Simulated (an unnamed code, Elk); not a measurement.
# Deep levels in TiPt

```
Ti Pt
1.0
     3.19200    0.00000    0.00000
     0.00000    3.19200    0.00000
     0.00000    0.00000    3.19200
Ti Pt
1 1
Direct
  0.50000 0.50000 0.50000
  0.00000 0.00000 0.00000
```

Atom numbers follow the list: Ti1, Pt2.

Conventional cell: a = 3.192 Å, b = 3.192 Å, c = 3.192 Å, α = 90.00°, β = 90.00°, γ = 90.00°. Ti (atom 1) has 8 Pt at 2.76 Å as nearest neighbours. Around Pt (atom 2) lie 8 Ti at 2.76 Å.

The cell is COD entry 1523470, as deposited and not checked against the literature; nothing was relaxed.

These are results of DFT, PBE, all-electron APW+lo, Dirac cores, scalar-relativistic bands in Elk 11.2.3 with local patches, not measurements.

The runs use a Γ-centred 9×9×9 k mesh, Fermi–Dirac smearing of 0.0544 eV, R·Kmax = 8 on the mean sphere radius, lmax = 10, no spin polarisation; the unnamed code's LAPW agrees with Elk's plain run of this crystal in finding no gap (where the two part, Elk's levels and gaps are left out).

Levels are Kohn–Sham eigenvalues in eV below the Fermi level. Cores are solved by the Dirac equation on point nuclei, without Breit or QED terms; the bands are scalar-relativistic. These are initial-state values: measured binding energies are usually larger (except deep s levels of the heaviest atoms), while splittings and shifts carry over better.

Pt2 (sphere radius 2.59 bohr, 76.88 e inside): 1s 78313.4, 2s 13745.1, 2p1/2 13171.8, 2p3/2 11442.5, 3s 3226.6, 3p1/2 2969.7, 3p3/2 2589.6, 3d3/2 2162.8, 3d5/2 2080.8, 4s 691.40, 4p1/2 582.47, 4p3/2 491.93, 4d3/2 313.77, 4d5/2 296.93, 5s 98.86

Task: List the core levels of Ti1.

Result: 1s 4863.2, 2s 532.14, 2p1/2 443.30, 2p3/2 437.53.

Task: What are the spin–orbit splittings of the core shells of Ti1?

Result: 2p 5.8 eV.

Shifts from these values (positive: deeper below the Fermi level) under changes of the run:

```csv
change,Ti1 1s (eV),Ti1 2p3/2 (eV),Pt2 1s (eV),Pt2 5s (eV)
functional PBEsol,-6.00,-0.35,-27.78,+0.03
volume scaled by 1.03,+0.09,+0.08,-0.08,-0.09
volume scaled by 0.97,-0.10,-0.09,+0.08,+0.10
volume scaled by 0.9405,-0.20,-0.19,+0.16,+0.20
volume scaled by 1.06,+0.17,+0.16,-0.15,-0.18
functional AM05,-11.78,-0.52,-59.47,+0.07
```

Wall times with 2 atoms in the input: unnamed code, 18 s, on one thread of Arm Neoverse V1 (where recorded). The times give a sense of scale. Some hosts were shared with other jobs. The unnamed code was a development build.
